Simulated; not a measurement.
A calculation with the unnamed code. Plane-wave DFT: natural occupations of the f shells on orthogonalised atomic orbitals at the end of the run, rising, by spin; atoms or cell relaxed as the task says.

```
cell
1.0
     0.0000    5.5954    5.2139
    -4.8458   -2.7977    5.2139
     4.8458   -2.7977    5.2139
Gd Zn O
1 17 18
Direct
  0.2718 0.6052 0.6052
  0.6182 0.6117 0.2720
  0.2784 0.2720 0.9515
  0.2784 0.9515 0.2720
  0.6182 0.2720 0.6117
  0.9386 0.6117 0.9515
  0.9487 0.2820 0.2820
  0.6135 0.9469 0.9469
  0.9386 0.9515 0.6117
  0.2207 0.5541 0.2084
  0.5604 0.5548 0.8937
  0.2207 0.2084 0.5541
  0.2215 0.8937 0.8937
  0.5592 0.2235 0.2235
  0.8751 0.5541 0.5541
  0.8901 0.2235 0.8925
  0.5604 0.8937 0.5548
  0.8901 0.8925 0.2235
  0.4107 0.7440 0.7440
  0.7352 0.7407 0.4015
  0.4074 0.4015 0.0685
  0.4074 0.0685 0.4015
  0.7352 0.4015 0.7407
  0.0682 0.7407 0.0685
  0.0781 0.4114 0.4114
  0.7390 0.0724 0.0724
  0.0682 0.0685 0.7407
  0.3547 0.6880 0.3206
  0.6811 0.6852 0.0144
  0.3547 0.3206 0.6880
  0.3519 0.0144 0.0144
  0.6848 0.3505 0.3505
  0.9873 0.6880 0.6880
  0.0172 0.3505 0.0181
  0.6811 0.0144 0.6852
  0.0172 0.0181 0.3505
```

Starting moments (μB): Gd 7; others 0.

cell charge: 1 e
spin: collinear
scf start: atoms
lower state search: off
functional: PBEsol
wave cutoff: 420 eV
k mesh: 2, 2, 2
k shift: 0.5, 0.5, 0.5 mesh steps
gaussian smearing: 0.02 eV
task: relax atoms

Results:

| shell atom | shell element | shell spin | shell occupation 1 (e) | shell occupation 2 (e) | shell occupation 3 (e) | shell occupation 4 (e) | shell occupation 5 (e) | shell occupation 6 (e) | shell occupation 7 (e) |
| --- | --- | --- | --- | --- | --- | --- | --- | --- | --- |
| 1 | Gd | up | 0.99 | 1 | 1 | 1 | 1 | 1 | 1 |
| 1 | Gd | down | 0.01 | 0.01 | 0.02 | 0.02 | 0.02 | 0.02 | 0.04 |

Caveats: Gd without a U keeps its half-filled shell, but its 4f levels lie too near the Fermi level; occupations loosely converged; open f or d shells may hold a state above the lowest; the supercell is small.

Run times: 5 timed runs behind this took 1.7 to 42 s of wall time each (median 5 s), on 8 threads of Arm Neoverse V1. For example: PBEsol cell relaxation (4 atoms), 3.6 s; PBEsol single point (36 atoms), 5 s; PBEsol phonon run, 27 s; PBEsol relaxation (36 atoms), 42 s. Launch command: `dft run input.yaml --threads 8 --pin off --max-ram 16384MiB --backend cpu --events-out ev --progress --plain --runs-dir out`. Each time covers all that its run computed. The hosts were shared, so the times are rough. The program was a development build.
